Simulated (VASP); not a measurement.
# Mg3Ti under changes of volume

One of the cells (21.623 Å³/atom); the others are scaled copies at fixed shape and fractional positions:

```
Ti Mg
1.0
     3.08772    0.00000    0.00000
     0.00000    5.08302    0.00000
     0.00000    0.00000    5.51089
Ti Mg
1 3
Cartesian
  1.5439 0.0000 0.9219
  1.5439 2.5415 4.6620
  0.0000 2.5415 1.7800
  0.0000 0.0000 3.6578
```

The cell comes from a database or a generator and needn't be the stable form of this composition.

* Program: VASP 6.6.1
* Functional: PBE
* Potentials or basis: VASP PAW PBE potentials, release 64 (Ti_sv, Mg)
* Cutoff: 520 eV
* k mesh: 9 × 5 × 5
* Occupations: fermi-dirac, width 0.05 eV
* Spin: no spin polarisation

| volume (Å³/atom) | energy over the lowest point (meV/atom) | pressure (GPa) | largest force (eV/Å) |
| --- | --- | --- | --- |
| 19.927 | 8.85 | 2.9 | 0.104 |
| 20.351 | 2.83 | 1.7 | 0.077 |
| 20.775 | 0.00 | 0.5 | 0.051 |
| 21.623 | 2.73 | -1.5 | 0.053 |
| 22.047 | ? | ? | ? |
| 22.471 | 14.97 | -3.1 | 0.088 |

Question: What does the run at 22.047 Å³/atom give?

Answer: Energy over the lowest point 7.77 meV/atom; pressure -2.3 GPa; largest force 0.071 eV/Å.

Worked out: A Birch-Murnaghan fit of order 3 (a polynomial in V^(-2/3)) to the other rows has its minimum at 20.98 Å³/atom with B0 = V·E''(V) = 51 GPa and B' = 3.9 at fixed shape and positions, which overstates the stiffness. It gives 7.78 meV/atom at 22.047 Å³/atom, against the run's 7.77, and -dE/dV = -2.3 GPa, against -2.3.

Energies are extrapolated to zero smearing.

Timing: 6 timed runs behind this (PBE equation of state; inputs of 4 atoms) needed 47 to 52 s of wall time each (median 49 s), on one MPI rank of Intel Xeon Platinum 8488C (Sapphire Rapids). Launch command: `mpirun -np 1 vasp_std > vasp.out`. The hosts were shared with other jobs, which can slow a run.
